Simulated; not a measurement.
Input file:

```yaml
crystal:
  lattice:
    - [5.8210356902, 0.0, 0.0]
    - [-2.9105178451, 5.0411647841, 0.0]
    - [0.0, 0.0, 4.5243099007]
  atoms:
    - { symbol: K, position: [0.0, 0.0, 0.0] }
    - { symbol: Au, position: [0.5, 0.0, 0.5] }
    - { symbol: Au, position: [0.5, 0.5, 0.5] }
    - { symbol: Au, position: [0.0, 0.5, 0.5] }
    - { symbol: Au, position: [0.3333333333, 0.6666666667, 0.0] }
    - { symbol: Au, position: [0.6666666667, 0.3333333333, 0.0] }
basis:
  ecutwfc: 500
kpoints:
  mp_grid: { grid: [9, 9, 8] }
  band_path:
    path:
      - [[0.0, 0.0, 0.0], [0.5, 0.0, 0.0], [0.33333333, 0.33333333, 0.0], [0.0, 0.0, 0.0], [0.0, 0.0, 0.5], [0.5, 0.0, 0.5], [0.33333333, 0.33333333, 0.5], [0.0, 0.0, 0.5]]
      - [[0.5, 0.0, 0.5], [0.5, 0.0, 0.0]]
      - [[0.33333333, 0.33333333, 0.5], [0.33333333, 0.33333333, 0.0]]
    npoints: 14
hamiltonian:
  xc: r2scan
scf:
  occupations: { method: gaussian, width: 0.1 }
  n_extra_bands: 15
output:
  forces: true
  stress: true
  eigenvalues: true
  populations: true
  dos: { projected: true, de: 0.02, nscf_kmesh: { grid: [14, 14, 12] } }
  bader: true
```

Launched with
```bash
dft run input.yaml --threads 1 --pin off --max-ram 2560MiB --backend cpu --events-out ev --progress --plain --runs-dir out
```

Computed with DFT r2SCAN, scalar-relativistic, plane waves, PAW.

Part of what the program printed, abridged:

```
scf.n_extra_bands = 15 over 52 filled bands (N_el = 104.0): the run solves 67 bands
Pseudopotentials: kind: paw
Pseudopotential: K, paw, valence charge 9, recommended cutoff 500 eV (meta_gga)
Pseudopotential: Au, paw, valence charge 19, recommended cutoff 500 eV (meta_gga)
Functional definition: r2SCAN
Crystal: 6 atoms, lattice volume = 132.765 Å³
Basis set: ecut = 500 eV, 3425 PW (Γ), exchange–correlation on 180×180×144 points (64 copies of the dense FFT grid, shifted against one another)
Bands: 67, of which v1, the nominal top of the filled ones, is band 52 counted from 1 (51 counted from 0)
Symmetry: 24 space group operations
Space group: P6/mmm (ITA 191), of the structure as read, at distance tolerance 5.1e-5 Å
k-points: 60 of 648
Initial density: superposition of atomic densities (neutral atoms: chi_scale 0, normalization atom), corrected by the library's trained network
Initial wavefunctions: pseudopotential atomic-orbital guess
Functional: x = r2scan, c = r2scan; τ floored in thin density (d = 2e-4 eV/Å³)
SCF iter   1: F=—  HF=-67361.472987 eV  |F-HF|=—  |Δ(HF+E_count)|=         —  Δρ=1.13e-2  dr2=1.92e-1  dr2_τ=3.24e-2  ethr=1.77e-3  ⟨swp⟩=6.2  Hψ=15891  notcnv=0  defer=194
SCF iter   2: F=—  HF=-67361.511562 eV  |F-HF|=—  |Δ(HF+E_count)|=   3.86e-2  Δρ=1.26e-2  dr2=2.01e-1  dr2_τ=2.81e-2  ethr=1.84e-4  ⟨swp⟩=2.1  Hψ=7766  notcnv=0  defer=556
SCF iter   3: F=—  HF=-67361.453413 eV  |F-HF|=—  |Δ(HF+E_count)|=   5.81e-2  Δρ=1.32e-3  dr2=1.51e-3  dr2_τ=1.85e-4  ethr=1.84e-4  ⟨swp⟩=2.0  Hψ=5488  notcnv=0  defer=556
SCF iter   4: F=—  HF=-67361.453641 eV  |F-HF|=—  |Δ(HF+E_count)|=   2.28e-4  Δρ=3.23e-4  dr2=1.26e-4  dr2_τ=3.35e-5  ethr=1.45e-6  ⟨swp⟩=2.0  Hψ=6607  notcnv=0  defer=556
SCF iter   5: F=—  HF=-67361.453619 eV  |F-HF|=—  |Δ(HF+E_count)|=   2.21e-5  Δρ=9.19e-5  dr2=8.98e-6  dr2_τ=2.39e-6  ethr=1.21e-7  ⟨swp⟩=2.0  Hψ=5655  notcnv=0  defer=556
SCF iter   6: F=—  HF=-67361.453543 eV  |F-HF|=—  |Δ(HF+E_count)|=   7.57e-5  Δρ=1.74e-5  dr2=3.42e-7  dr2_τ=6.99e-8  ethr=8.63e-9  ⟨swp⟩=2.0  Hψ=5208  notcnv=0  defer=556
SCF iter   7: F=-67361.453543 eV  HF=-67361.453543 eV  |F-HF|=8.79e-9  |Δ(HF+E_count)|=   2.06e-7  Δρ=3.90e-6  dr2=1.47e-8  dr2_τ=3.35e-9  ethr=9.62e-11  ⟨swp⟩=10.7  Hψ=20303  notcnv=0
SCF 1 converged in 7 iterations: F = -67361.453543 eV  dr2 = 1.47e-8
SCF converged after 7 iterations
Free energy (F): -67361.453543 eV
Harris-Foulkes:  -67361.453543 eV  (|F-HF|=8.79e-9)
Internal energy: -67361.444855 eV  (E = F + TS)
E sigma→0 (E₀):  -67361.449199 eV
Entropy (-TS):   -0.008688 eV (-1.448 meV/atom)
Fermi energy:    13.917042 eV
--- Per-component energies (eV) ---
  E_band       = -1773.071935
  E_kinetic    = 3279.163109
  E_local      = -13140.808088  (includes V_loc(G=0)·N_el)
  E_nonlocal   = 388.720464
  E_hartree    = 5602.191188
  E_xc         = -1223.323160
  E_vxc        = -1720.314640  (∫ρ·V_xc dr)
  E_paw        = -49442.919596  (= ΣΔE_a)
  E_vpaw       = -1901.343136  (= ΣTr[D̂ρ^β])
  E_aug_tail   = 0.003573  (compensation charges beyond the density's cutoff)
  E_vtau       = 117.132426  (kinetic-family band-sum trace: ∫τ·v_τ [+ j·A + Jᵃ·Aᵃ] dr)
  E_ewald      = -12823.394542
  E_core_change = -1.077804  (= ΣΔE_core)
  E_smearing   = -0.008688  (= −TS)
--- Forces (eV/Å), atoms counted from 1 ---
  atom   1  K      0.00000000     0.00000000     0.00000000
  atom   2  Au     0.00000000     0.00000000     0.00000000
  atom   3  Au     0.00000000     0.00000000     0.00000000
  atom   4  Au     0.00000000     0.00000000     0.00000000
  atom   5  Au     0.00000000     0.00000000     0.00000000
  atom   6  Au     0.00000000     0.00000000     0.00000000
--- Stress (GPa, compression-positive) ---
       -2.528075       0.000000       0.000000
        0.000000      -2.528075       0.000000
        0.000000       0.000000      -3.391446
  P = ⅓ Tr σ = -2.8159 GPa (-28.159 kbar)
--- Band table (eV; the first three rows and the last of 60) ---
  k-point 0: bands = ["-93.7477", "-93.7414", "-93.7414", "-93.6265", "-93.6265", "-44.7425", "-44.7207", "-44.6401", "-44.6401", "-44.6043", "-44.6043", "-44.5721", "-44.5321", "-44.5321", "-44.4975", "-44.4710", "-44.4550", "-44.4550", "-44.4324", "-44.4324", "-17.7387", "-0.5215", "-0.5215", "-0.4950", "5.0335", "7.3060", "7.9508", "7.9508", "8.1461", "8.1461", "8.1671", "8.4781", "8.4781", "8.7570", "8.9167", "9.3016", "9.3016", "9.8738", "9.8738", "10.0437", "10.0437", "10.3450", "10.4188", "10.5246", "10.5246", "10.9773", "10.9773", "11.8257", "12.1211", "12.1211", "12.7238", "14.9698", "14.9698", "15.0449", "15.9337", "15.9337", "17.5537", "20.1954", "21.3338", "21.3338", "21.3764", " ...
  k-point 1: bands = ["-93.7476", "-93.7414", "-93.7414", "-93.6266", "-93.6265", "-44.7514", "-44.7116", "-44.6387", "-44.6387", "-44.6094", "-44.6094", "-44.5631", "-44.5320", "-44.5320", "-44.4975", "-44.4803", "-44.4499", "-44.4499", "-44.4339", "-44.4339", "-17.7384", "-0.5211", "-0.5211", "-0.5057", "5.1843", "7.3921", "7.6955", "8.0449", "8.0449", "8.0805", "8.0805", "8.3540", "8.3540", "8.7763", "9.5065", "9.5146", "9.5146", "9.5996", "9.5996", "10.2326", "10.3563", "10.3563", "10.4122", "10.5359", "10.5359", "11.0418", "11.0418", "11.8258", "11.8602", "11.8602", "12.7914", "13.8357", "14.9958", "14.9958", "16.0414", "16.0414", "18.4601", "20.5372", "20.5372", "20.5623", "20.8440", " ...
  k-point 2: bands = ["-93.7474", "-93.7414", "-93.7414", "-93.6267", "-93.6265", "-44.7699", "-44.6860", "-44.6354", "-44.6354", "-44.6205", "-44.6205", "-44.5442", "-44.5319", "-44.5319", "-44.5066", "-44.4975", "-44.4386", "-44.4386", "-44.4374", "-44.4374", "-17.7375", "-0.5314", "-0.5203", "-0.5203", "5.6048", "7.1523", "7.6461", "7.7846", "7.7846", "8.3083", "8.3083", "8.4331", "8.4331", "8.8248", "9.3541", "9.3541", "9.7014", "9.7014", "9.9385", "10.3344", "10.3963", "10.5538", "10.5538", "10.6870", "10.6870", "11.2615", "11.2615", "11.3166", "11.3166", "11.8261", "12.0151", "13.0320", "15.0835", "15.0835", "16.2150", "16.2150", "19.0666", "19.1782", "19.1782", "19.4378", "21.2841", " ...
  k-point 59: bands = ["-93.7443", "-93.7443", "-93.7414", "-93.6267", "-93.6267", "-44.7174", "-44.7174", "-44.6344", "-44.6269", "-44.6269", "-44.6123", "-44.5501", "-44.5391", "-44.5391", "-44.5176", "-44.5176", "-44.4417", "-44.4335", "-44.4335", "-44.4254", "-17.7360", "-0.5582", "-0.5224", "-0.5224", "7.5045", "7.5045", "7.7514", "7.7514", "7.8746", "8.3666", "8.5013", "8.6900", "8.6900", "9.0594", "9.0594", "9.4093", "9.4093", "9.8068", "9.8068", "9.8874", "9.9888", "10.2985", "10.3923", "10.5769", "10.5769", "10.6801", "10.6840", "10.6840", "10.9036", "11.5448", "11.5448", "12.7357", "12.7357", "14.7670", "15.0171", "19.4606", "19.4606", "19.6300", "19.8956", "19.8956", "22.3300", "2 ...
--- Löwdin populations: 6 sites ---
  site symbol q [e]
     0      K      8.5812
     1     Au     18.9362
     2     Au     18.9362
     3     Au     18.9362
     4     Au     18.9825
     5     Au     18.9825
  spilling = 0.006203 (of n_electrons = 104.000000)
--- Bader charges: 6 sites ---
  site symbol charge [e]  shift [e]
     0      K      0.7945     0.0000
     1     Au     -0.1516     0.0000
     2     Au     -0.1516     0.0000
     3     Au     -0.1516     0.0000
     4     Au     -0.1699     0.0000
     5     Au     -0.1699     0.0000
  estimated error of the sums over rays = 2.6e-4 e
```

The calculation finished and met its thresholds.

It took 3.4 min on 1 thread of Arm Neoverse V2, with other jobs on the host, peak memory 1.4 GiB.

Spin-orbit coupling is left out, which matters for the bands of heavy elements.